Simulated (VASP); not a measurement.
MgO2:

```
CELL_PARAMETERS angstrom
4.82861 0.00000 0.00000
0.00000 4.82861 0.00000
0.00000 0.00000 4.82861
ATOMIC_POSITIONS crystal
Mg 0.00000 0.00000 0.00000
Mg 0.50000 0.00000 0.50000
Mg 0.50000 0.50000 0.00000
Mg 0.00000 0.50000 0.50000
O 0.58942 0.91058 0.08942
O 0.91058 0.08942 0.58942
O 0.08942 0.58942 0.91058
O 0.41058 0.41058 0.41058
O 0.58942 0.58942 0.58942
O 0.91058 0.41058 0.08942
O 0.08942 0.91058 0.41058
O 0.41058 0.08942 0.91058
```

The cell is a database's computed one.

- Program: VASP 6.6.1
- Task: relaxation of cell and atoms
- Functional: PW91
- Potentials or basis: VASP PAW PBE potentials, release 64 (Mg, O)
- Cutoff: 600 eV
- k mesh: 6 × 6 × 6
- Occupations: fermi-dirac, width 0.05 eV
- Spin: no spin polarisation

At the start: pressure 4.7 GPa; volume 9.38 Å³/atom.

**Question.** How do energy, volume and symmetry change on relaxing?

**Answer.** Over 5 steps the energy falls by 4.3 meV/atom and the volume is 9.69 Å³/atom (+3.3 %); space group Pa-3 (No. 205, to 0.05 Å).

The path:
```tsv
step	energy change (eV)	largest force (eV/Å)	pressure (GPa)	volume (Å³)
1	0.0000	0.1293	4.69	112.58
2	-0.0348	0.3866	-1.52	117.11
3	-0.0453	0.2280	0.40	115.60
4	-0.0498	0.1278	-0.19	116.64
5	-0.0517	0.0004	0.02	116.27
```

Final structure:
```xyz
12
Lattice="4.8808 0.0000 0.0000 0.0000 4.8808 0.0000 0.0000 0.0000 4.8808" Properties=species:S:1:pos:R:3 pbc="T T T"
Mg    0.0000    0.0000    0.0000
Mg    2.4404    0.0000    2.4404
Mg    2.4404    2.4404    0.0000
Mg    0.0000    2.4404    2.4404
O     2.8758    4.4454    0.4354
O     4.4454    0.4354    2.8758
O     0.4354    2.8758    4.4454
O     2.0050    2.0050    2.0050
O     2.8758    2.8758    2.8758
O     4.4454    2.0050    0.4354
O     0.4354    4.4454    2.0050
O     2.0050    0.4354    4.4454
```

Caveat: the PAW data sets were made with another functional, which shifts forces and pressure a little.

Timing: the PW91 cell relaxation behind this (12 atoms in its input) needed 11 min (wall time) on one MPI rank of AMD EPYC 7R43 (Zen 3). Launch command: `mpirun -np 1 vasp_std > vasp.out`. The host was shared with other jobs, which can slow a run.
